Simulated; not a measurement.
**How much do the gradients of Sc2ZnS4 depend on the method?**

Cell: a computed structure from the Materials Project (it need not be an observed phase), taken as it stands.

Space group Fd-3m:1 (No. 227); a = 10.5004 Å.

```
site  Wyckoff  site symmetry       x       y       z
  Sc      16c           .-3m  0.6250  0.3750  0.8750
  Zn       8b           -43m  0.2500  0.2500  0.7500
   S      32e            .3m  0.3794  0.6206  0.1206
```

One atom of each set is listed; the run and its k-mesh use a cell of 14 atoms with edges of 7.42, 7.42, 7.42 Å.

First run. Level of theory: DFT, PBE, plane waves and PAW, scalar-relativistic, 420 eV cutoff, Γ-centred 5×5×5 k-points, Fermi–Dirac smearing 0.02 eV.

```csv
site,V_zz (10²¹ V/m²),η
Sc,0.75,0.00
S,5.88,0.00
```

Second run. The same atoms and settings, except that the functional is PBEsol.

Task: What does the second run give?

Result: 

```csv
site,V_zz,η,change of V_zz
Sc,0.81,0.00,+0.06
S,5.84,0.00,-0.04
```

The largest change of V_zz is on Sc, from 0.75 to 0.81. In per cent, |V_zz| changes by +7 on Sc, -1 on S (all sites that start above 0.5). Sites without a gradient aren't listed.

For the first run: With a gap of 0.5 eV on this mesh, small gradients can still move by 0.1 × 10²¹ V/m² or more as the k-mesh gets denser.
For the second run: With a gap of 0.4 eV on this mesh, small gradients can still move by 0.1 × 10²¹ V/m² or more as the k-mesh gets denser.

Timing: two timed runs behind this (inputs of 14 atoms) needed 11 s of wall time each, on one thread of Intel Xeon 6975P-C (Granite Rapids). Launch command: `dft run input.yaml --threads 1 --pin off --max-ram 2560MiB --backend cpu --events-out ev --progress --plain --runs-dir out`. The hosts were shared, and the program was a development build.
